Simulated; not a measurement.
# NaTiS2: one crystal by all-electron and frozen-core methods, part 2 of 2

The same cell of NaTiS2 is computed with full-potential LAPW, PAW on the default files and all-electron PAW on datasets made for the crystal, to set the results side by side.

DFT PBE; a database cell (COD). «Crystal datasets» are all-electron PAW datasets made for this crystal. Earlier steps stand in the parts before.

## (4) All-electron PAW on datasets made for the crystal

input.yaml

```yaml
crystal:
  lattice:
    - [1.7344995398, 1.0014137762, 6.86]
    - [-1.7344995398, 1.0014137762, 6.86]
    - [0.0, -2.0028275524, 6.86]
  atoms:
    - { symbol: Na, position: [0.5, 0.5, 0.5] }
    - { symbol: Ti, position: [0.0, 0.0, 0.0] }
    - { symbol: S, position: [0.274, 0.274, 0.274] }
    - { symbol: S, position: [0.726, 0.726, 0.726] }
kpoints:
  mp_grid: { grid: [11, 11, 11] }
  band_path:
    path:
      - [0.0, 0.0, 0.0]
      - [0.5, 0.5, 0.5]
      - [0.8191268158, 0.1808731842, 0.5]
      - [0.5, -0.1808731842, 0.1808731842]
      - [0.5, 0.0, 0.0]
      - [0.0, 0.0, 0.0]
      - [0.3404365921, -0.3404365921, 0.0]
      - [0.6595634079, 0.0, 0.3404365921]
      - [0.5, 0.0, 0.5]
    npoints: 8
scf:
  occupations: { method: fermi_dirac, width: 0.05 }
hamiltonian:
  xc: pbe
  pseudopotentials: { kind: all_electron, datasets: crystal }
output:
  forces: true
  stress: true
  eigenvalues: true
  efg: { contact_densities: true }
```

The program printed:

```text
basis.fft_grid_basis auto: the FFT boxes are laid along the combinations [[1, 0, -1], [0, 1, -1], [0, 0, 1]] of the cell's own vectors, 3.469, 3.469 and 7.146 Å long. The dense box has 20×20×40 points. Along the cell's own vectors, as sized, it would have 40×40×40, 4.00 times as many. Of the 12 symmetry operations that the crystal satisfies within crystal.symmetry.tolerance (time reversal apart; of a slab, those that keep its plane) the dense box along the cell's own vectors carries 12, and the one as laid loses 8 of those. basis.fft_grid_basis: typed keeps the cell's own vectors: state it where this run's energies or levels are differenced outside the engine with another run's, or held beside a run that keeps those vectors.
hamiltonian.pseudopotentials.datasets: crystal makes datasets for this crystal and solves the spheres of its atoms anew in each pass: cutoff 280.0 eV, the density's 1120.0 eV; for an error of 0.50 meV an atom under PBE, 2.0 meV for the cell; an energy difference from a run of another recipe may be off by several times the error for the cell, under r2SCAN by more, where some 0.1 meV an atom stays at smaller errors; Na in spheres of 1.376 Å, 9 of its electrons in bands; S in spheres of 1.074 Å, 6 of its electrons in bands; Ti in spheres of 1.265 Å, 12 of its electrons in bands
Engine: dft
Pseudopotentials: kind: all_electron
Pseudopotential: Na, paw, valence charge 9, recommended cutoff 280 eV (normal), Koelling and Harmon's equation, gaussian nucleus
Pseudopotential: Ti, paw, valence charge 12, recommended cutoff 280 eV (normal), Koelling and Harmon's equation, gaussian nucleus
Pseudopotential: S, paw, valence charge 6, recommended cutoff 280 eV (normal), Koelling and Harmon's equation, gaussian nucleus
Functional definition: PBE
  parameter kappa = 0.804
  parameter beta = 0.06672455060314922
  exchange = pbe_x(kappa = kappa, mu = beta*pi^2/3)
  correlation = pbe_c(beta = beta)
Crystal: 4 atoms, lattice volume = 71.493 Å³
Basis set: ecut = 280 eV, 769 PW (Γ), FFT grids on a1−a3, a2−a3, a3, exchange–correlation on 40×40×80 points (8 copies of the dense FFT grid, shifted against one another)
Bands: 21, of which v1, the nominal top of the filled ones, is band 17 counted from 1 (16 counted from 0)
Symmetry: 12 space group operations
Space group: R-3m (ITA 166), of the structure as read, at distance tolerance 4.2e-5 Å
k-points: 146 of 1331
Non-local potential: Na, projectors of the file, l = 0: 2, l = 1: 2
Non-local potential: Ti, projectors of the file, l = 0: 2, l = 1: 2, l = 2: 2
Non-local potential: S, projectors of the file, l = 0: 1, l = 1: 1, l = 2: 2
PAW form: soft (Blöchl's): semilocal exchange-correlation on the pseudo side does not see the compensation charge
PAW one-centre angular grid: Na, 110 points (default); XC on its mesh's 2019 points in the sphere
PAW one-centre angular grid: Ti, 590 points (default); XC on its mesh's 1923 points in the sphere
PAW one-centre angular grid: S, 110 points (default); XC on its mesh's 1907 points in the sphere
Initial density: superposition of atomic densities (neutral atoms: chi_scale 0, normalization atom)
Initial wavefunctions: pseudopotential atomic-orbital guess
Functional: x = pbe(κ = 0.804, μ = 0.2195149727645171), c = pbe(β = 0.06672455060314922)
iter 1 solved again at ethr=1.03e-2 eV; its pass at ethr=1.00e-1 eV (dr2=3.41e0 eV) is discarded
SCF iter   1: F=—  HF=-49384.418554 eV  |F-HF|=—  |Δ(HF+E_count)|=         —  Δρ=4.76e-2  dr2=3.38e0  ethr=1.03e-2  ⟨swp⟩=2.4  Hψ=15678  notcnv=0
preconditioner: auto → Kerker (q_TF=auto, 2.398 Å⁻¹)  [metal: Δε(μ)=0.007 eV  Ē_g=8.540 eV  σ=0.050 eV  W_gap=0.03  n_scr=16 (ndim 8)  ℏωp=18.1 eV  f_vac=0.000  D(μ)=2.86/eV (n_scr^D=28)]
SCF iter   2: F=—  HF=-49383.877203 eV  |F-HF|=—  |Δ(HF+E_count)|=   5.41e-1  Δρ=2.39e-2  dr2=1.75e0  ethr=1.02e-2  ⟨swp⟩=3.1  Hψ=6647  notcnv=0
SCF iter   3: F=—  HF=-49383.637657 eV  |F-HF|=—  |Δ(HF+E_count)|=   2.40e-1  Δρ=1.30e-2  dr2=6.45e-1  ethr=5.29e-3  ⟨swp⟩=3.8  Hψ=6511  notcnv=0  defer=16
SCF iter   4: F=—  HF=-49383.514553 eV  |F-HF|=—  |Δ(HF+E_count)|=   1.23e-1  Δρ=7.97e-3  dr2=2.67e-1  ethr=1.95e-3  ⟨swp⟩=3.3  Hψ=8374  notcnv=0  defer=5
SCF iter   5: F=—  HF=-49383.466003 eV  |F-HF|=—  |Δ(HF+E_count)|=   4.86e-2  Δρ=6.61e-3  dr2=4.19e-2  ethr=8.10e-4  ⟨swp⟩=4.8  Hψ=7876  notcnv=0  defer=16
iter 6 solved again at ethr=1.01e-5 eV; its pass at ethr=1.27e-4 eV (dr2=3.33e-3 eV) is discarded
SCF iter   6: F=—  HF=-49383.461093 eV  |F-HF|=—  |Δ(HF+E_count)|=   4.91e-3  Δρ=1.32e-3  dr2=3.38e-3  ethr=1.01e-5  ⟨swp⟩=2.3  Hψ=14269  notcnv=0  defer=6
SCF iter   7: F=—  HF=-49383.461243 eV  |F-HF|=—  |Δ(HF+E_count)|=   1.50e-4  Δρ=1.40e-3  dr2=2.20e-3  ethr=1.01e-5  ⟨swp⟩=3.0  Hψ=7014  notcnv=0  defer=4
SCF iter   8: F=—  HF=-49383.461069 eV  |F-HF|=—  |Δ(HF+E_count)|=   1.74e-4  Δρ=5.50e-4  dr2=3.64e-4  ethr=6.68e-6  ⟨swp⟩=2.6  Hψ=5674  notcnv=0  defer=2
SCF iter   9: F=—  HF=-49383.461092 eV  |F-HF|=—  |Δ(HF+E_count)|=   2.31e-5  Δρ=2.47e-4  dr2=8.16e-5  ethr=1.10e-6  ⟨swp⟩=4.0  Hψ=8503  notcnv=0  defer=1
SCF iter  10: F=—  HF=-49383.461203 eV  |F-HF|=—  |Δ(HF+E_count)|=   1.11e-4  Δρ=1.13e-4  dr2=1.70e-5  ethr=2.47e-7  ⟨swp⟩=2.1  Hψ=5609  notcnv=0  defer=1
SCF iter  11: F=—  HF=-49383.461203 eV  |F-HF|=—  |Δ(HF+E_count)|=   2.35e-8  Δρ=1.84e-5  dr2=3.82e-7  ethr=5.16e-8  ⟨swp⟩=4.0  Hψ=6499  notcnv=0  defer=1
SCF iter  12: F=-49383.461204 eV  HF=-49383.461204 eV  |F-HF|=9.97e-10  |Δ(HF+E_count)|=   3.01e-7  Δρ=6.43e-6  dr2=3.94e-8  ethr=1.16e-9  ⟨swp⟩=3.8  Hψ=7428  notcnv=0  defer=1
SCF 1 converged in 12 iterations: F = -49383.461194 eV  dr2 = 3.94e-8
  Residual-converged pass: ⟨swp⟩=4.7  Hψ=8994  notcnv=0  max |occ|·‖R‖ = 6.5e-6 eV (tolerance 6.7e-6 eV)  dr2=3.99e-8  dr2_onsite=1.89e-8  max |Δocc| = 2.4e-9
NSCF: frozen V_eff on 65 k-points
SCF converged after 12 iterations
Free energy (F): -49383.461194 eV
Harris-Foulkes:  -49383.461194 eV  (|F-HF|=9.97e-10)
Internal energy: -49383.437328 eV  (E = F + TS)
E sigma→0 (E₀):  -49383.449261 eV
Entropy (-TS):   -0.023866 eV (-5.966 meV/atom)
Past the cutoff: the bands carry plane waves up to 1.75 times it, of which those up to 1.5 times it add -0.000266 eV an atom, each by itself; the spheres take 0.000126 eV an atom off the energy for waves past 1.75 times it
By the cutoff:   a pressure is off by up to 0.005 GPa (1.2 times the spheres' own share and the shells' term, over an atom's volume, and 0.004 GPa: a bound that held against runs at twice the plane waves)
Past the cutoffs: a stress includes 0.0008 GPa for waves and charges beyond them, in addition to the slope of what the spheres take
In the spheres:  the bands' charges fall short by 1.1e-6 e at most (sound up to 1e-3)
Fermi energy:    9.639462 eV
--- Per-component energies (eV) ---
  The terms above E_closure are by the made datasets' own strengths, without shells solved beside the bands.
--- Forces (eV/Å), atoms counted from 1 ---
  atom   1  Na     0.00000000     0.00000000     0.00000000
  atom   2  Ti     0.00000000    -0.00000000    -0.00000000
  atom   3  S      0.00000000    -0.00000000    -3.31791618
  atom   4  S      0.00000000     0.00000000     3.31791618
  max |Σ_I F_I| component: 4.44e-16 eV/Å
--- Stress (GPa, compression-positive) ---
       11.847877       0.000000       0.000000
        0.000000      11.847877       0.000000
        0.000000       0.000000      11.765659
  P = ⅓ Tr σ = 11.8205 GPa (118.205 kbar)
--- PAW observables at the nuclei: V_zz in 10²¹ V/m², potentials from the cell's mean, atoms counted from 1 ---
  atom   1  Na V_zz =    -0.808742   η = 0.0000   by run symmetry: allowed
            electrostatic potential = -979.199975 V   contact ρ = 5907.554530 e/Å³
  atom   2  Ti V_zz =    -1.560876   η = 0.0000   by run symmetry: allowed
            electrostatic potential = -2526.192878 V   contact ρ = 56832.763480 e/Å³
  atom   3  S  V_zz =    +0.345184   η = 0.0000   by run symmetry: allowed
            electrostatic potential = -1633.965731 V   contact ρ = 19783.321690 e/Å³
  atom   4  S  V_zz =    +0.345184   η = 0.0000   by run symmetry: allowed
            electrostatic potential = -1633.965731 V   contact ρ = 19783.321690 e/Å³
--- Band table (eV; the first three rows and the last of 146) ---
  k-point 0: bands = ["-48.0227", "-43.6352", "-24.3431", "-24.3431", "-24.2538", "-15.5457", "-15.5457", "-15.5253", "-5.5216", "-3.7112", "3.0669", "5.0982", "5.0982", "7.1047", "8.2046", "8.2046", "9.4831", "9.4831", "9.7349", "11.9544"]
  k-point 1: bands = ["-48.0218", "-43.6349", "-24.3545", "-24.3456", "-24.2516", "-15.5504", "-15.5468", "-15.5244", "-5.4208", "-3.7019", "3.1843", "4.8309", "5.1468", "7.3406", "7.5247", "7.8727", "9.6237", "9.8149", "9.8558", "12.1271"]
  k-point 2: bands = ["-48.0193", "-43.6342", "-24.3848", "-24.3522", "-24.2457", "-15.5630", "-15.5497", "-15.5220", "-5.1356", "-3.6782", "3.5129", "4.3567", "5.2751", "6.2906", "7.3325", "7.6134", "9.5867", "10.2148", "10.3035", "11.7576"]
  k-point 145: bands = ["-48.0218", "-43.6349", "-24.3545", "-24.3456", "-24.2516", "-15.5504", "-15.5468", "-15.5246", "-5.3766", "-3.7900", "3.7224", "4.6824", "5.1527", "6.3110", "7.5092", "7.8528", "9.6065", "9.8116", "10.8053", "12.0540"]
```

It took 45 s on 1 thread, shared host.

Result: pressure 11.82 GPa; no gap; largest force 3.318 eV/Å; Vzz Na1 -0.81 (η = 0.00), Ti2 -1.56 (η = 0.00), S3 0.35 (η = 0.00) (10²¹ V/m²).

```tsv
atom	contact density (e/Å³)
Na1	5907.555
Ti2	56832.76
S3	19783.32
```

## (5) The methods compared

| method | pressure (GPa) | largest force (eV/Å) | Vzz Na1 (10²¹ V/m²) | Vzz Ti2 (10²¹ V/m²) | Vzz S3 (10²¹ V/m²) | SCF cycles, all passes |
| --- | --- | --- | --- | --- | --- | --- |
| LAPW | 11.82 | 3.318 | – | – | – | 12 |
| PAW | 11.81 | 3.317 | -0.79 | -1.48 | 0.35 | 6 |
| crystal datasets | 11.82 | 3.318 | -0.81 | -1.56 | 0.35 | 12 |

## (6) Results

This closing draws on all 2 parts.

| quantity | value |
| --- | --- |
| pressure | LAPW 11.82, PAW 11.81, crystal datasets 11.82 GPa |
| gap (LAPW) | none |
| largest force | LAPW 3.318, PAW 3.317, crystal datasets 3.318 eV/Å |
| Bader charges (PAW) | Na1 +0.83, Ti2 +1.61, S3 -1.22 e |

In words: The pressure of 11.8 GPa pushes the cell to expand, with the atoms held in place. With 49 electrons in the bands of a cell, and no spin, a band must be partly filled: it is a metal at this level. Ti 3d carries the largest share, 83 %, of the projected states within 0.3 eV of the Fermi level. The projection holds only the free atom's occupied shells (Na 3s, Ti 4s, Ti 3d, S 3s, S 3p in this range). The field gradient at Ti2, the largest by crystal datasets, is -1.48 by PAW and -1.56 by crystal datasets (10²¹ V/m²); frozen cores can miss part of the core's response. In pressure, PAW differs from LAPW by -0.01 GPa. The forces differ by at most 1 meV/Å in a component, on a largest force of 3.318 eV/Å. NaTiS2 has an odd count of electrons, so a run without spin can force a false metal and spoil its energy.
